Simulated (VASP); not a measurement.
# ScF3 (Pm-3m) in VASP: equation of state, part 2 of 2

VASP 6.6.1.

### 3 Equation of state, PBEsol, 15.50 Å³/atom (volume scaled by 0.96)

INCAR reads:

```
PREC = Accurate
ENCUT = 520
EDIFF = 1E-7
ISMEAR = -1
SIGMA = 0.05
LREAL = F
LASPH = T
NELM = 100
ALGO = Normal
ISIF = 2
LWAVE = F
LCHARG = F
GGA = PS
NBANDS = 24
```

KPOINTS reads:

```
Automatic mesh
0
Gamma
  7 7 7
```

POSCAR reads:

```
ScF3
1.0
    3.9582210551      0.0000000000      0.0000000000
    0.0000000000      3.9582210551      0.0000000000
    0.0000000000      0.0000000000      3.9582210551
Sc F
1 3
Direct
    0.0000000000      0.0000000000      0.0000000000
    0.0000000000      0.0000000000      0.5000000000
    0.0000000000      0.5000000000      0.0000000000
    0.5000000000      0.0000000000      0.0000000000
```

Potentials or basis: VASP PAW PBE potentials, release 64 (Sc_sv, F).

Run with:

```sh
$ cat potpaw_PBE.64/Sc_sv/POTCAR potpaw_PBE.64/F/POTCAR > POTCAR
$ mpirun -np 1 vasp_std > vasp.out
```

OUTCAR:

```text
PREC = Accurate
   ENCUT = 520
   EDIFF = 1E-7
   ISMEAR = -1
   LREAL = F
   LASPH = T
   NELM = 100
   ISIF = 2
   GGA = PS

 Found     20 irreducible k-points:

 Following reciprocal coordinates:
            Coordinates               Weight
  0.000000  0.000000  0.000000      1.000000
  0.142857  0.000000  0.000000      6.000000
  0.285714  0.000000  0.000000      6.000000
  0.428571  0.000000  0.000000      6.000000
  0.142857  0.142857  0.000000     12.000000
  0.285714  0.142857  0.000000     24.000000
   k-points           NKPTS =     20   k-points in BZ     NKDIM =     20   number of bands    NBANDS=     24
   number of dos      NEDOS =    301   number of ions     NIONS =      4
   total plane-waves  NPLWV =  27000
   dimension x,y,z NGX =    30 NGY =   30 NGZ =   30
   dimension x,y,z NGXF=    60 NGYF=   60 NGZF=   60
   ions per type =               1   3
   NGX,Y,Z   is equivalent  to a cutoff of  12.60, 12.60, 12.60 a.u.
   NGXF,Y,Z  is equivalent  to a cutoff of  25.20, 25.20, 25.20 a.u.
 SYSTEM =  unknown system
   PREC   = accura    normal or accurate (medium, high low for compatibility)
   ISTART =      0    job   : 0-new  1-cont  2-samecut
   ICHARG =      2    charge: 1-file 2-atom 10-const
[... 55 lines left out ...]
 E-fermi :  -2.2720     XC(G=0):  -8.5000

 val. band max:       -3.4212179420   @ k =   0.4286   0.4286   0.4286
 cond. band min:       3.0872008856   @ k =   0.0000   0.0000   0.0000
 fundamental gap:      6.5084188277
 Fermi energy:        -2.2720385364

 k-point     1 :       0.0000    0.0000    0.0000
  band No.  band energies     occupation
      1     -48.8146      2.00000
      2     -27.6322      2.00000
      3     -27.6322      2.00000
      4     -27.6322      2.00000
      5     -23.4179      2.00000
      6     -23.1439      2.00000
[... 151 lines left out ...]
     23      10.3388      0.00000
     24      12.4944      0.00000

 [... further k-points ...]

------------------------ aborting loop because EDIFF is reached ----------------------------------------

  FORCE on cell =-STRESS in cart. coord.  units (eV):
  Direction    XX          YY          ZZ          XY          YZ          ZX
  --------------------------------------------------------------------------------------
  -------------------------------------------------------------------------------------
  Total        2.1622934      2.1622934      2.1622934      0.0000000      0.0000000     -0.0000000
  in kB       55.8631052     55.8631052     55.8631052      0.0000000      0.0000000     -0.0000000
  external PRESSURE =      55.8631052 kB  Pullay stress =       0.0000000 kB

 VOLUME and BASIS-vectors are now :
 -----------------------------------------------------------------------------
  energy-cutoff  :      520.00
  volume of cell :       62.02
      direct lattice vectors                 reciprocal lattice vectors
     3.958221055  0.000000000  0.000000000     0.252638745  0.000000000  0.000000000
     0.000000000  3.958221055  0.000000000     0.000000000  0.252638745  0.000000000
     0.000000000  0.000000000  3.958221055     0.000000000  0.000000000  0.252638745

 POSITION                                       TOTAL-FORCE (eV/Angst)
 -----------------------------------------------------------------------------------
      0.00000      0.00000      0.00000         0.000000      0.000000      0.000000
      0.00000      0.00000      1.97911         0.000000      0.000000      0.000000
      0.00000      1.97911      0.00000         0.000000      0.000000      0.000000
      1.97911      0.00000      0.00000         0.000000      0.000000      0.000000
 -----------------------------------------------------------------------------------
    total drift:                               -0.000000      0.000000      0.000000

  FREE ENERGIE OF THE ION-ELECTRON SYSTEM (eV)
  ---------------------------------------------------
  free  energy   TOTEN  =       -28.2441571726 eV

  energy  without entropy=      -28.2441571726  energy(sigma->0) =      -28.24415717
```

OSZICAR:

```text
N       E                     dE             d eps       ncg     rms          rms(c)
DAV:   1     0.398825822612E+03    0.39883E+03   -0.15601E+04   960   0.138E+03
DAV:   2     0.174983511832E+01   -0.39708E+03   -0.37114E+03  1192   0.426E+02
DAV:   3    -0.316825115176E+02   -0.33432E+02   -0.33059E+02  1368   0.146E+02
DAV:   4    -0.323143948667E+02   -0.63188E+00   -0.63166E+00  1088   0.196E+01
DAV:   5    -0.323338803835E+02   -0.19486E-01   -0.19484E-01  1384   0.363E+00    0.174E+01
DAV:   6    -0.283065158485E+02    0.40274E+01   -0.11067E+01  1416   0.457E+01    0.816E+00
DAV:   7    -0.282606810579E+02    0.45835E-01   -0.76972E-01  1224   0.666E+00    0.460E+00
DAV:   8    -0.282499670560E+02    0.10714E-01   -0.22902E-01  1352   0.486E+00    0.774E-01
DAV:   9    -0.282585206164E+02   -0.85536E-02   -0.20230E-01  1344   0.328E+00    0.117E+00
DAV:  10    -0.282438794178E+02    0.14641E-01   -0.73231E-02  1256   0.259E+00    0.141E-01
DAV:  11    -0.282442115056E+02   -0.33209E-03   -0.29844E-03  1304   0.846E-01    0.118E-01
DAV:  12    -0.282441490002E+02    0.62505E-04   -0.36915E-04  1168   0.341E-01    0.104E-02
DAV:  13    -0.282441601848E+02   -0.11185E-04   -0.47625E-05  1496   0.623E-02    0.176E-02
DAV:  14    -0.282441572900E+02    0.28949E-05   -0.29831E-05  1248   0.614E-02    0.507E-03
DAV:  15    -0.282441572085E+02    0.81450E-07   -0.27030E-06  1328   0.239E-02    0.163E-03
DAV:  16    -0.282441571726E+02    0.35892E-07   -0.68377E-08   824   0.418E-03
   1 F= -.28244157E+02 E0= -.28244157E+02  d E =-.534148E-10
```

What came out:

```
Free energy            : -28.2442 eV
Pressure               : 5.6 GPa
Band gap on the k mesh : 6.51 eV, indirect (least direct gap 7.00 eV)
```

Caveat: the PAW data sets were made with another functional, which shifts forces and pressure a little; an odd mesh through Γ misses points on the zone boundary, where band edges often lie.

### 4 Equation of state, PBEsol, 15.83 Å³/atom (volume scaled by 0.98)

INCAR is that of step 3.

KPOINTS is that of step 3.

POSCAR reads:

```
ScF3
1.0
    3.9855199940      0.0000000000      0.0000000000
    0.0000000000      3.9855199940      0.0000000000
    0.0000000000      0.0000000000      3.9855199940
Sc F
1 3
Direct
    0.0000000000      0.0000000000      0.0000000000
    0.0000000000      0.0000000000      0.5000000000
    0.0000000000      0.5000000000      0.0000000000
    0.5000000000      0.0000000000      0.0000000000
```

Run with:

```sh
$ cat potpaw_PBE.64/Sc_sv/POTCAR potpaw_PBE.64/F/POTCAR > POTCAR
$ mpirun -np 1 vasp_std > vasp.out
```

The run converged. Its results:

* Free energy: -28.2819 eV
* Pressure: 3.2 GPa
* Band gap on the k mesh: 6.40 eV, indirect (least direct gap 6.90 eV)

Caveat: the PAW data sets were made with another functional, which shifts forces and pressure a little; an odd mesh through Γ misses points on the zone boundary, where band edges often lie.

### 5 Equation of state, PBEsol, 16.47 Å³/atom (volume scaled by 1.02)

INCAR is that of step 4.

KPOINTS is that of step 4.

POSCAR reads:

```
ScF3
1.0
    4.0390232910      0.0000000000      0.0000000000
    0.0000000000      4.0390232910      0.0000000000
    0.0000000000      0.0000000000      4.0390232910
Sc F
1 3
Direct
    0.0000000000      0.0000000000      0.0000000000
    0.0000000000      0.0000000000      0.5000000000
    0.0000000000      0.5000000000      0.0000000000
    0.5000000000      0.0000000000      0.0000000000
```

Run with:

```sh
$ cat potpaw_PBE.64/Sc_sv/POTCAR potpaw_PBE.64/F/POTCAR > POTCAR
$ mpirun -np 1 vasp_std > vasp.out
```

It converged, with:

```yaml
Free_energy: -28.3050 eV
Pressure: -0.9 GPa
Band_gap_on_the_k_mesh: 6.20 eV, indirect (least direct gap 6.69 eV)
```

Caveat: the PAW data sets were made with another functional, which shifts forces and pressure a little; an odd mesh through Γ misses points on the zone boundary, where band edges often lie.

### 6 Equation of state, PBEsol, 16.80 Å³/atom (volume scaled by 1.04)

INCAR is that of step 5.

KPOINTS is that of step 5.

POSCAR reads:

```
ScF3
1.0
    4.0652514499      0.0000000000      0.0000000000
    0.0000000000      4.0652514499      0.0000000000
    0.0000000000      0.0000000000      4.0652514499
Sc F
1 3
Direct
    0.0000000000      0.0000000000      0.0000000000
    0.0000000000      0.0000000000      0.5000000000
    0.0000000000      0.5000000000      0.0000000000
    0.5000000000      0.0000000000      0.0000000000
```

Potentials or basis: VASP PAW PBE potentials, release 64 (Sc_sv, F).

Run with:

```sh
$ cat potpaw_PBE.64/Sc_sv/POTCAR potpaw_PBE.64/F/POTCAR > POTCAR
$ mpirun -np 1 vasp_std > vasp.out
```

The run converged. Its results:

```yaml
Free_energy: -28.2934 eV
Pressure: -2.6 GPa
Band_gap_on_the_k_mesh: 6.09 eV, indirect (least direct gap 6.58 eV)
```

Caveat: the PAW data sets were made with another functional, which shifts forces and pressure a little; an odd mesh through Γ misses points on the zone boundary, where band edges often lie.

### 7 Equation of state, PBEsol, 17.12 Å³/atom (volume scaled by 1.06)

INCAR is that of step 6.

KPOINTS is that of step 6.

POSCAR reads:

```
ScF3
1.0
    4.0911454693      0.0000000000      0.0000000000
    0.0000000000      4.0911454693      0.0000000000
    0.0000000000      0.0000000000      4.0911454693
Sc F
1 3
Direct
    0.0000000000      0.0000000000      0.0000000000
    0.0000000000      0.0000000000      0.5000000000
    0.0000000000      0.5000000000      0.0000000000
    0.5000000000      0.0000000000      0.0000000000
```

Run with:

```sh
$ cat potpaw_PBE.64/Sc_sv/POTCAR potpaw_PBE.64/F/POTCAR > POTCAR
$ mpirun -np 1 vasp_std > vasp.out
```

It converged, with:

```
Free energy            : -28.2687 eV
Pressure               : -4.2 GPa
Band gap on the k mesh : 5.99 eV, indirect (least direct gap 6.48 eV)
```

Caveat: the PAW data sets were made with another functional, which shifts forces and pressure a little; an odd mesh through Γ misses points on the zone boundary, where band edges often lie.

### 8 Equation of state, PBEsol

Potentials or basis: VASP PAW PBE potentials, release 64 (Sc_sv, F).

This step only gathers the single runs of the series.

What came out:

* Equilibrium volume: 16.38 Å³/atom
* Bulk modulus: 96 GPa
* Pressure derivative of the bulk modulus: 4.5

Energy against volume, from the lowest point:
```
volume (Å³/atom)  energy (meV/atom)
          15.181              29.83
          15.504              15.21
          15.827               5.76
          16.150               0.81
          16.473               0.00
          16.796               2.91
          17.119               9.08
```

Caveat: the PAW data sets were made with another functional, which shifts forces and pressure a little. Zero-point motion and thermal expansion aren't in these numbers.
